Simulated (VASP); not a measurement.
Here is a VASP 6.6.1 calculation.

File INCAR:

```
SYSTEM = GeSe
ALGO = Normal ; EDIFF = 1E-6
ENCUT = 520 ; GGA = PE
ISIF = 2 ; ISMEAR = 0
LASPH = .TRUE. ; LCHARG = .FALSE.
LREAL = .FALSE. ; LWAVE = .FALSE.
NBANDS = 50 ; NELM = 80
PREC = Accurate ; SIGMA = 0.011
```

Contents of KPOINTS:

```
k-points
0
G
  3 7 6
  0 0 0
```

Contents of POSCAR:

```
GeSe
1.0
   10.7900000000      0.0000000000      0.0000000000
    0.0000000000      3.8200000000      0.0000000000
    0.0000000000      0.0000000000      4.3800000000
Se Ge
4 4
Direct
    0.1480000000      0.2500000000      0.5030000000
    0.6480000000      0.2500000000      0.9970000000
    0.3520000000      0.7500000000      0.0030000000
    0.8520000000      0.7500000000      0.4970000000
    0.8790000000      0.2500000000      0.1060000000
    0.3790000000      0.2500000000      0.3940000000
    0.6210000000      0.7500000000      0.6060000000
    0.1210000000      0.7500000000      0.8940000000
```

Potentials or basis: VASP PAW PBE potentials, release 64 (Se, Ge_d).

The run is started by

```sh
$ cat potpaw_PBE.64/Se/POTCAR potpaw_PBE.64/Ge_d/POTCAR > POTCAR
$ mpirun -np 1 vasp_std > vasp.out
```

Q: Predict the largest force.

A: 0.264 eV/Å.

Q: What does it give for the pressure?

A: 3.3 GPa.

Q: What does it give for the band gap on the k mesh?

A: 0.63 eV, indirect (least direct gap 0.73 eV).

Stress tensor (GPa, compression positive):
```
3.91 0.00 0.00
0.00 3.24 0.00
0.00 0.00 2.64
```

Caveat: an odd mesh through Γ misses points on the zone boundary, where band edges often lie.

Cost: the PBE single point behind this (8 atoms in its input) needed 1.9 min of wall time on one MPI rank of Intel Xeon 6975P-C (Granite Rapids). The host was shared, so the time is rough.
